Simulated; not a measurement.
**BAs: the band gap up the ladder of functionals**

How large is the gap of the published phase of BAs (F-43m), if it has one, with PBE, r2SCAN, HSE06, PBE+SOC, PBE0, LDA, G0W0, DDH-PBE0, HSE06+SOC, r2SCANh, Hartree-Fock? One geometry serves all levels.

The runs shown are made with an electronic-structure code. PAW datasets, plane waves. Calculated at 0 K for a non-magnetic cell.

## Step 1: The structure to begin with

The cell was relaxed beforehand with r2SCAN.

Space group F-43m (No. 216), cubic; a = 4.784 Å in the conventional setting, 13.68 Å³ an atom. Around B lie 4 As at 2.07 Å; around As lie 4 B at 2.07 Å.

Structure file:

```cif
data_structure
_symmetry_space_group_name_H-M 'F-43m'
_symmetry_Int_Tables_number 216
_cell_length_a 4.7837
_cell_length_b 4.7837
_cell_length_c 4.7837
_cell_angle_alpha 90.000
_cell_angle_beta 90.000
_cell_angle_gamma 90.000
_cell_volume 109.47
loop_
_atom_site_label
_atom_site_type_symbol
_atom_site_symmetry_multiplicity
_atom_site_Wyckoff_symbol
_atom_site_fract_x
_atom_site_fract_y
_atom_site_fract_z
_atom_site_occupancy
B1 B 4 a 0.00000 0.00000 0.00000 1
As1 As 4 d 0.25000 0.25000 0.75000 1
```

## Step 2: PBE band path

File input.yaml:

```yaml
crystal:
  lattice:
    - [0.0, 2.3918698983, 2.3918698983]
    - [2.3918698983, 0.0, 2.3918698983]
    - [2.3918698983, 2.3918698983, 0.0]
  atoms:
    - { symbol: B, position: [0.0, 0.0, 0.0] }
    - { symbol: As, position: [0.25, 0.25, 0.25] }
kpoints:
  mp_grid: { grid: [10, 10, 10] }
  band_path:
    path:
      - [[0.0, 0.0, 0.0], [-0.5, -0.5, -4.796476848831e-34], [-0.375, -0.375, 0.25]]
      - [[-0.375, 2.028927521889e-17, 0.375], [0.0, 0.0, 0.0], [-5.617294885642e-19, -5.617294885642e-19, 0.5], [-0.5, -0.25, 0.25], [-0.5, -0.5, -4.796476848831e-34]]
    npoints: 10
hamiltonian:
  xc: pbe
scf:
  occupations: { method: fermi_dirac, width: 0.02 }
  n_extra_bands: 4
output:
  forces: true
  stress: true
  eigenvalues: true
```

On the command line:

```console
> dft run input.yaml --threads 1 --pin off --max-ram 2304MiB --backend cpu --events-out ev --progress --plain --runs-dir out
```

After this run come: Single point with r2SCAN; Single point with HSE06; PBE+SOC; PBE0 at the same geometry; LDA at the same geometry; G0W0 on PBE; One-shot GW from PBE; DDH-PBE0; Single point with HSE06+SOC; r2SCANh; Hartree-Fock at the same geometry.

Q: Predict the outcome of this session. Wanted: for each run, gap; kind; from PBE.

As calculated:

```
                     level  gap (eV)                     kind  from PBE (eV)
                       PBE      1.19  Γ to (0.00, 0.40, 0.40)              0
                    r2SCAN      1.37  Γ to (0.00, 0.40, 0.40)          +0.18
                     HSE06      1.83  Γ to (0.00, 0.40, 0.40)          +0.64
                   PBE+SOC      1.12  Γ to (0.00, 0.40, 0.40)          -0.07
                      PBE0      2.51  Γ to (0.00, 0.40, 0.40)          +1.32
                       LDA      1.13  Γ to (0.00, 0.40, 0.40)          -0.06
 G0W0@PBE (81 empty bands)      1.78      PBE path plus shift          +0.59
G0W0@PBE (202 empty bands)      1.86      PBE path plus shift          +0.67
                  DDH-PBE0      1.72  Γ to (0.00, 0.40, 0.40)          +0.53
                 HSE06+SOC      1.76  Γ to (0.00, 0.40, 0.40)          +0.57
                   r2SCANh      1.86  Γ to (0.00, 0.40, 0.40)          +0.67
              Hartree-Fock      7.29  Γ to (0.00, 0.40, 0.40)          +6.10
```

Meshes: PBE 10×10×10, r2SCAN 10×10×10, HSE06 6×6×6, PBE+SOC 10×10×10, PBE0 6×6×6, LDA 10×10×10, DDH-PBE0 6×6×6, HSE06+SOC 6×6×6, r2SCANh 6×6×6, Hartree-Fock 6×6×6

What this shows: PBE+SOC gives the least gap, 1.12 eV, and Hartree-Fock the largest, 7.29 eV. PBE reaches 64 % of the G0W0@PBE value, and r2SCAN 74 %. PBE0 lies 0.68 eV above HSE06, which differs from it by screening the long-range exchange. Hartree-Fock lies above G0W0@PBE by 5.4 eV. Spin-orbit coupling changes the PBE gap by -0.07 eV, and the other levels here lack it unless marked. G0W0 values are finite-basis, finite-mesh values. A measured gap is 1.82 eV (indirect; 300 K; “Basic Physical Properties of Cubic Boron Arsenide”, 2019, arxiv:1911.11281). The misses are: PBE -0.63, r2SCAN -0.45, HSE06 +0.01, PBE+SOC -0.70, PBE0 +0.69, LDA -0.69, G0W0@PBE (81 empty bands) -0.04, G0W0@PBE (202 empty bands) +0.04, DDH-PBE0 -0.10, HSE06+SOC -0.06, r2SCANh +0.04, Hartree-Fock +5.47 eV; HSE06 comes nearest. The calculation is for fixed nuclei; the measurement holds lattice motion too.

**Sources of the measured values.**

“Basic Physical Properties of Cubic Boron Arsenide”, 2019, arxiv:1911.11281 reports, for a bulk crystal of BAs at 300 K: band gap 1.82 eV (indirect).

Timing: 12 timed runs behind this (inputs of 2 atoms) took 2.2 s to 5.5 min of wall time each (median 64 s), on one thread of Intel Xeon Platinum 8259CL (Skylake/Cascade Lake). For example: LDA single point, 2.2 s; PBE band structure, 2.9 s; r2SCAN single point, 5 s; HSE06 single point, 64 s; PBE0 single point, 65 s; r2SCANh single point, 96 s. The times give a sense of scale, and aren't a controlled comparison. The hosts were shared, so the times are rough. The program was a development build.
